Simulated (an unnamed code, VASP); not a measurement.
# GaSe: VASP beside the unnamed code

```xyz
4
Lattice="1.8871 1.0895 8.7047 -1.8871 1.0895 8.7047 0.0000 -2.1790 8.7047" Properties=species:S:1:pos:R:3 pbc="T T T"
Ga    0.0000    0.0000   24.8916
Ga    0.0000    0.0000    1.2133
Se    0.0000    0.0000    6.3282
Se    0.0000    0.0000   11.0730
```

Alike in both runs: task single point; functional PBE; k mesh 9 × 9 × 9; occupations methfessel-paxton of order 1, width 0.15 eV; no spin polarisation.

```csv
,VASP,unnamed code
version,VASP 6.6.1,unnamed code
potentials or method,"VASP PAW PBE potentials, release 64 (Ga_d, Se)","scalar-relativistic, plane waves, PAW"
plane-wave cutoff (eV),520,420
valence electrons in the cell,38,58
```

```csv
,VASP,unnamed code,unnamed code less VASP
gap on the k mesh at the Fermi level (eV),1.37,1.38,+0.016
least direct gap on the mesh (eV),1.39,1.40,+0.014
pressure (GPa),2.0,1.9,-0.14
rms of the force components (eV/Å),0.129,0.116,-0.0128
```

Atom by atom the forces differ by 0.014 eV/Å (rms over components). The two sets of potentials don't hold the same shells in valence.

Caveats: an odd mesh through Γ misses points on the zone boundary, where band edges often lie. PBE gaps usually lie below the measured ones, often by a third to a half.
